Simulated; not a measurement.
## NaAu$_{2}$: frozen-core PAW against all-electron methods

```
CELL_PARAMETERS angstrom
0.00000 3.89500 3.89500
3.89500 0.00000 3.89500
3.89500 3.89500 0.00000
ATOMIC_POSITIONS crystal
Na 0.50000 0.50000 0.50000
Na 0.75000 0.75000 0.75000
Au 0.12500 0.12500 0.12500
Au 0.62500 0.12500 0.12500
Au 0.12500 0.12500 0.62500
Au 0.12500 0.62500 0.12500
```

Atoms are numbered in the order listed.

The cell is COD entry 1510444, as deposited and not checked against the literature; nothing was relaxed. It is an old determination, and later ones may differ.

Spin–orbit coupling is left out, though it moves levels of the heavy atoms by tenths of an eV or more.

Methods: DFT, PBE, PAW with the program's default frozen-core files, scalar-relativistic; DFT, PBE, all-electron PAW with datasets made for the crystal, scalar-relativistic; DFT, PBE, all-electron LAPW, scalar-relativistic.

For PAW: a Γ-centred 7×7×7 k mesh, Fermi–Dirac smearing of 0.08 eV, cutoff 420 eV, no spin polarisation. The crystal-made all-electron datasets (AE datasets) take a cutoff of 260 eV at this cell. LAPW targets a basis error of 1 meV/atom. The runs share mesh, smearing and spin set-up. Plane-wave (PAW) pressures include the program's estimate of the Pulay term.

Stress and pressure are positive in compression.

Spin–orbit coupling is left out, which moves gradients at and beside heavy atoms by some per cent and at worst by a factor of two.

In a metal, gradients converge slowly with the k mesh: the values move by tens of per cent from one mesh to another, at times in sign, so only the comparison on one mesh counts.

Levels count from the Fermi level.

```json
{"quantity": "pressure (GPa)", "PAW": "4.79", "AE datasets": "4.80", "LAPW": "4.79"}
{"quantity": "highest filled level at L (eV)", "PAW": "-1.399", "AE datasets": "-1.398", "LAPW": "-1.398"}
{"quantity": "lowest empty level at L (eV)", "PAW": "0.537", "AE datasets": "0.537", "LAPW": "0.537"}
{"quantity": "highest filled level at Γ (eV)", "PAW": "-1.398", "AE datasets": "-1.397", "LAPW": "-1.397"}
{"quantity": "lowest empty level at Γ (eV)", "PAW": "0.103", "AE datasets": "0.103", "LAPW": "0.104"}
{"quantity": "highest filled level at X (eV)", "PAW": "-3.006", "AE datasets": "-3.006", "LAPW": "-3.006"}
{"quantity": "lowest empty level at X (eV)", "PAW": "0.625", "AE datasets": "0.626", "LAPW": "0.625"}
{"quantity": "field gradient Vzz at Au3 (10²¹ V/m²)", "PAW": "-27.54", "AE datasets": "-28.11", "LAPW": "–"}
```

PAW's pressure differs from the LAPW value by about 0.01 GPa or less.

Timing: 3 timed runs behind this (inputs of 6 atoms) took 20 to 75 s of wall time each, on 2 threads (processor not recorded). The program was a development build.
